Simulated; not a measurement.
## TePt: what symmetry allows forces and stress to be

```xyz
4
Lattice="4.2307 0.0000 0.0000 -2.1154 3.6639 0.0000 0.0000 0.0000 5.5229" Properties=species:S:1:pos:R:3 pbc="T T T"
Te    0.0000    2.4426    1.2781
Te    2.1154    1.2213    4.0891
Pt    0.0000    0.0000    0.1664
Pt    0.0000    0.0000    2.7507
```

Theory: DFT PBE, scalar-relativistic, plane waves, PAW.

Settings: cutoff 420 eV, Γ-centred mesh 12×12×8 on the computed 4-atom cell, Gaussian smearing of 0.10 eV; no spin polarisation.

This distorted cell has space group P3m1, with 6 operations.

**Question.** Without a calculation: in which directions can each atom feel a force?

**Answer.** A force must be left unchanged by every operation that keeps its atom in place, so it lies in the space that those operations leave fixed. Atoms that the group maps onto each other feel forces of one size.
```json
{"atom": "Te1", "site symmetry": "3m.", "operations at the site": "6", "equivalent to atom": "1", "allowed force (Cartesian)": "along (0.00, 0.00, 1.00)"}
{"atom": "Te2", "site symmetry": "3m.", "operations at the site": "6", "equivalent to atom": "2", "allowed force (Cartesian)": "along (0.00, 0.00, 1.00)"}
{"atom": "Pt3", "site symmetry": "3m.", "operations at the site": "6", "equivalent to atom": "3", "allowed force (Cartesian)": "along (0.00, 0.00, 1.00)"}
{"atom": "Pt4", "site symmetry": "3m.", "operations at the site": "6", "equivalent to atom": "4", "allowed force (Cartesian)": "along (0.00, 0.00, 1.00)"}
```

That leaves 4 independent force components of 12, tied by 1 condition that the forces sum to zero, so 3 remain. A relaxation in this cell that keeps the symmetry moves the atoms in these directions alone.

**Question.** And the stress tensor?

**Answer.** It must be invariant under the point group, which leaves 2 independent components: yz, xz, xy vanish; xx = yy.

**Question.** Do the computed values obey this?

**Answer.** Yes. Forces (eV/Å):
```
Te1  0.000  0.000  0.689
Te2  0.000  0.000  0.120
Pt3  0.000  0.000 -2.376
Pt4  0.000  0.000  1.567
```

Stress (GPa, compression positive, xx yy zz yz xz xy): 6.38 6.38 9.91 0.00 0.00 0.00. The program imposes the same operations on density, forces and stress, so this confirms the analysis and is no independent test of the calculation.

Spin–orbit coupling is left out, which can shift energies with elements as heavy as these.

The PBE single point behind this (4 atoms in its input) took 46 s of wall time on one thread (processor not recorded). The program was a development build.
